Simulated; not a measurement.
These are results of DFT PBE, scalar-relativistic, plane waves, PAW, not measurements. All cells share a 420 eV cutoff and Γ-centred k meshes spaced at most about 0.3 Å⁻¹ (about 0.25 or finer for metals, 2π included). Collinear spin in cells that started with moments and kept them past the coarse steps, no spin elsewhere.

Temperature and zero-point effects are left out.

Two relaxed structures of NiPt:

A. (site moments Ni 0.5; Pt 0.2 μB)

```yaml
crystal:
  lattice:
    - [0.00000, 2.47671, 2.47671]
    - [2.47671, 0.00000, 2.47671]
    - [2.47671, 2.47671, 0.00000]
  atoms:
    - { symbol: Ni, position: [0.50000, 0.50000, 0.50000] }
    - { symbol: Pt, position: [0.00000, 0.00000, 0.00000] }
```

B. (site moments Ni 0.6 μB)

```yaml
crystal:
  lattice:
    - [2.62633, 0.00000, 0.00000]
    - [-1.31316, 2.27447, 0.00000]
    - [0.00000, 0.00000, 5.00788]
  atoms:
    - { symbol: Ni, position: [0.00000, 0.00000, 0.50000] }
    - { symbol: Pt, position: [0.00000, 0.00000, 0.00000] }
```

**Question.** Which form is favoured at zero pressure, and by what margin per atom?

**Answer.** B is lower, by 125 meV/atom. A has the rock salt type, space group Fm-3m (No. 225), 15.2 Å³/atom and no gap on its mesh; B has space group P6/mmm (No. 191), 15.0 Å³/atom and no gap. Counting all near atoms (those within 1.25 times the shortest distance at each site), A has Ni 6, Pt 6 and B has Ni 8, Pt 8. Even the lower one lies +0.36 eV/atom against the reference forms of the elements (uncorrected), so neither is stable at this level. Both come from invented guesses. A third cell relaxed alike, in P4/mmm (a Materials Project cell), lies 0.46 eV/atom below the lower of the two.

Spin–orbit coupling, which can matter for Pt, is left out. Another magnetic order may lie lower. Cells relaxed within their symmetry can be saddle points.

Time and hardware: 3 of the runs behind this (PBE cell relaxation; inputs of 2 atoms) took 80 s to 5.4 min of wall time each, on one thread of Intel Xeon Platinum 8259CL (Skylake/Cascade Lake). Launch command: `dft run input.yaml --threads 1 --pin off --max-ram 2560MiB --backend cpu --events-out ev --progress --plain --runs-dir out`. The hosts were shared, so the times are rough. The program was a development build.
